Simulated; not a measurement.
Calculated field gradients at the nuclei for PHPbO4

The cell is a computed structure from the Materials Project (it need not be an observed phase).

Space group Pc (No. 7); a = 4.7895, b = 6.6349, c = 5.8530 Å, β = 96.73°.

```
site  Wyckoff  site symmetry       x       y       z
   H       2a              1  0.5033  0.4883  0.0016
   P       2a              1  0.4945  0.7894  0.7501
  Pb       2a              1  0.9989  0.2016  0.7462
  O7       2a              1  0.3713  0.6501  0.9277
  O8       2a              1  0.6188  0.6538  0.5631
 O11       2a              1  0.2583  0.9217  0.6250
 O12       2a              1  0.7387  0.9166  0.8715
```

One atom of each set is listed.

Method: Kohn–Sham DFT, r2SCAN, plane waves and PAW, scalar-relativistic, 500 eV cutoff, Γ-centred 5×3×4 k-points, Fermi–Dirac smearing 0.02 eV.

Conventions: |V_zz| ≥ |V_yy| ≥ |V_xx|, η = (V_xx − V_yy)/V_zz, C_Q = eQV_zz/h.

2H: I = 1, Q = 2.858 mb; 17O: I = 5/2, Q = -25.58 mb. Quadrupole moments are those of Pyykkö's year-2017 table.

Question: Which values are expected at the nuclei?

Answer: 

| site | atoms | first shell | V_zz (10²¹ V/m²) | η | C_Q (MHz) |
| --- | --- | --- | --- | --- | --- |
| H | 2 | 2 O at 1.13–1.29 Å, angle 179° | 0.62 | 0.40 | 0.043 |
| P | 2 | 4 O at 1.55–1.59 Å | 1.75 | 0.20 | – |
| Pb | 2 | 6 O at 2.39–2.91 Å | -17.60 | 0.51 | – |
| O7 | 2 | 1 H at 1.29 Å, 1 P at 1.56 Å, angle 120°; also 1 Pb at 2.90 Å | 9.29 | 0.41 | -5.75 |
| O8 | 2 | 1 H at 1.13 Å, 1 P at 1.59 Å, angle 119°; also 1 Pb at 2.91 Å | 10.18 | 0.64 | -6.29 |
| O11 | 2 | 1 P at 1.55 Å; also 2 Pb at 2.39–2.55 Å | 9.35 | 0.64 | -5.78 |
| O12 | 2 | 1 P at 1.55 Å; also 2 Pb at 2.43–2.52 Å | 9.33 | 0.62 | -5.77 |

At O11 and O12 V_zz points along its bond to P (within 3°) in each case. At H V_zz points along the shorter of its two bonds, to O (within 4°). At O7 V_zz points along the longer of its two bonds, to P (within 9°).

P, Pb have no stable isotope with a ground-state quadrupole moment in the table, so no C_Q is given.

The largest force is 0.6 eV/Å, so the atoms aren't at the calculated equilibrium and relaxing them would move these values. Spin–orbit coupling is left out, which by the program's warning shifts gradients at and beside Pb by some per cent, and by up to a factor of two.

The run took 93 s of wall time (93 s of CPU time) and 0.84 GiB at its peak, on 1 thread of Intel Xeon Platinum 8375C CPU @ 2.90GHz (Ice Lake) (x86_64; 16 cores open to the job, memory cap 2.5 GiB, no GPU), a shared host with a load of 0.9 a core.
